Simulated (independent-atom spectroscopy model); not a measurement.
## BaYCuS₃: X-ray fluorescence

Material: BaYCuS₃, density 4.534 g/cm³ (from a DFT-relaxed cell). Calculated with the Sherman equation for a thick sample under monochromatic light: primary fluorescence only, ideal detector. Only a fixed set of main lines is modelled (Kα, Kβ; from Sc Lℓ, Lη, Lα, Lβ1-4,6,15, Lγ1-3; from Gd Mα and Mβ, which are rough), and Siegbahn partners within 80 eV are merged at their weighted mean. Lines under 1 keV or 0.3 % are left out.

Input settings:

```yaml
task: "xrf"
elements: ["Ba", "Y", "Cu", "S"]
counts: [1, 1, 1, 3]
density: 4.534   # g/cm^3
photon_energy: 20.216   # keV
incidence_angle: 30   # deg
take_off_angle: 60   # deg
```

Conditions: 20.216 keV photons, incidence 30°, take-off 60° from the surface.

```
energy (keV)  assignment  relative intensity  depth (μm)
       4.465    Ba Lα1,2                0.88         4.1
       4.827      Ba Lβ1                0.63         4.9
       4.897    Ba Lβ3,4                0.42         5.0
       8.041    Cu Kα1,2                10.3         8.2
       8.905    Cu Kβ1,3                 1.7          10
      14.933     Y Kα1,2               100.0          19
      16.734     Y Kβ1,3                18.3          21
      17.013       Y Kβ2                 2.5          22
```

The depth is the 1/e sampling depth of each line in this geometry.

Problem. How do the shares of the listed intensity compare with the atomic fractions?

Solution. Y: 89.7 % of the intensity, 16.7 % of the atoms; Cu: 8.9 % of the intensity, 16.7 % of the atoms; Ba: 1.4 % of the intensity, 16.7 % of the atoms. Excitation, fluorescence yield and absorption in the matrix differ from line to line. No peak is listed for S (not excited, outside the range or under the cut).
